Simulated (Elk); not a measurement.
Find the missing element

Cell vectors (Å):

```
0.0000 2.7700 2.7700
2.7700 0.0000 2.7700
2.7700 2.7700 0.0000
```

| atom | a | b | c |
| --- | --- | --- | --- |
| X | 0.0000 | 0.0000 | 0.0000 |
| Te | 0.7500 | 0.7500 | 0.7500 |

Computed with LDA, all-electron APW+lo in Elk 11.2.3 with local patches, scalar-relativistic. k mesh 16×16×16, line width of 0.109 eV, RKmax 7.5.

Independent-particle optical response of a crystal from Kohn-Sham bands on the k mesh, Lorentzian lines, no local fields or excitons; Cartesian axes as in the cell vectors.

```
Line width             : 0.1088 eV
Further gaussian width : 0.3 eV
```

```
photon energy (eV)  dielectric imag xx
               1.2                0.08
               2.4                0.26
               3.6                3.43
               4.8               20.55
                 6               12.66
               7.2                5.48
               8.4                3.08
               9.6                1.95
              10.8                1.27
                12                0.91
              13.2                0.67
              14.4                0.54
              15.6                0.42
              16.8                 0.3
                18                0.19
              19.2                0.17
              20.4                0.17
              21.6                0.15
              22.8                 0.1
                24                0.08
              25.2                0.06
              26.4                0.05
              27.6                0.05
              28.8                0.04
                30                0.03
```

Q: All X atoms are one element. Which one was computed?

A: Be; the crystal is BeTe (F-43m).

Limits of these numbers: semilocal gaps are low, and what follows the gap (onsets, screening, light masses) shifts with it; the listed cell is idealised, measured hot or off later refinements; this read-out of Elk was held against a second program or published values on a few crystals only; spectra summed at the mesh points alone.

Run time: a run of the Elk calculation behind this (2 atoms in its input) needed 33 s on one thread of Arm Neoverse V1. Launch command: `OMP_NUM_THREADS=1 elk`. The host was shared, so the time is rough.
